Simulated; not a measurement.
# SbAs under changes of volume

One of the cells (26.599 Å³/atom); the others are scaled copies at fixed shape and fractional positions:

```xyz
2
Lattice="2.0327 1.1736 3.7166 -2.0327 1.1736 3.7166 0.0000 -2.3472 3.7166" Properties=species:S:1:pos:R:3 pbc="T T T"
Sb    0.0000    0.0000    8.5954
As    0.0000    0.0000    2.5544
```

The cell is a database's computed one.

```yaml
Program: an electronic-structure code
Functional: PBE
Potentials_or_basis: built-in PAW
Cutoff: "420 eV (not typed: the program's choice for these potentials)"
k_mesh: 8 × 8 × 8
Occupations: fermi-dirac, width 0.05 eV
Spin: no spin polarisation
```

```tsv
volume (Å³/atom)	energy over the lowest point (meV/atom)	pressure (GPa)	largest force (eV/Å)
25.003	34.44	5.6	0.574
25.535	18.52	4.0	0.425
26.067	7.80	2.5	0.288
26.599	1.78	1.1	0.162
27.131	0.00	-0.1	0.045
27.663	?	?	?
28.194	7.51	-2.1	0.166
```

What does the run at 27.663 Å³/atom give?

Energy over the lowest point 2.04 meV/atom; pressure -1.2 GPa; largest force 0.064 eV/Å.

Worked out: A Birch-Murnaghan fit of order 3 (a polynomial in V^(-2/3)) to the other rows has its minimum at 27.10 Å³/atom with B0 = V·E''(V) = 59 GPa and B' = 4.2 at fixed shape and positions, which overstates the stiffness. It gives 2.04 meV/atom at 27.663 Å³/atom, against the run's 2.04, and -dE/dV = -1.2 GPa, against -1.2.

Energies are extrapolated to zero smearing.

Timing: 7 timed runs behind this (PBE single point; inputs of 2 atoms) took 3.8 to 6.6 s of wall time each (median 5.4 s), on one thread of Intel Xeon at 2.3 GHz. Launch command: `dft run input.yaml --threads 1 --pin off --max-ram 3584MiB --backend cpu --events-out ev --progress --plain --runs-dir out`. The hosts were shared, so the times are rough. The program was a development build.
